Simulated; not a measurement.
ZnFe3C, 5 atoms in the cell. It takes space group Pm-3m (No. 221, cubic). The conventional cell has a = 3.773 Å, b = 3.773 Å, c = 3.773 Å, α = 90.00°, β = 90.00°, γ = 90.00°. Around Zn (site symmetry m-3m) lie 12 Fe at 2.67 Å. Fe (site symmetry 4/mmm) is surrounded by 2 C at 1.89 Å. Around C (site symmetry m-3m) lie 6 Fe at 1.89 Å. The cell comes from a database or a generator and needn't be the stable form of this composition.

```yaml
Program: an electronic-structure code
Task: single point
Functional: PBE
Potentials_or_basis: built-in PAW
Cutoff: "420 eV (not typed: the program's choice for these potentials)"
k_mesh: 7 × 7 × 7
Occupations: fermi-dirac, width 0.05 eV
Spin: collinear spin, ferrimagnetic start
Starting_moments: "[0.0, 3.0, -1.5, 3.0, 0.0] μB"
```

Potentials or basis: built-in PAW.

The run is started by

```console
$ dft run input.yaml --threads 2 --pin off --max-ram 5632MiB --backend cpu --events-out ev --progress --plain --runs-dir out
```

Hardware: 2 threads of Intel(R) Xeon(R) Platinum 8259CL CPU @ 2.50GHz (Skylake/Cascade Lake), on a shared host.

Q: How long does it take, and how much memory?

A: Wall time 14 s on 2 threads of Intel(R) Xeon(R) Platinum 8259CL CPU @ 2.50GHz (Skylake/Cascade Lake) (shared host), peak memory 0.54 GiB. Counts: scf iterations 17, plane waves 1021, k points 40, bands 43.
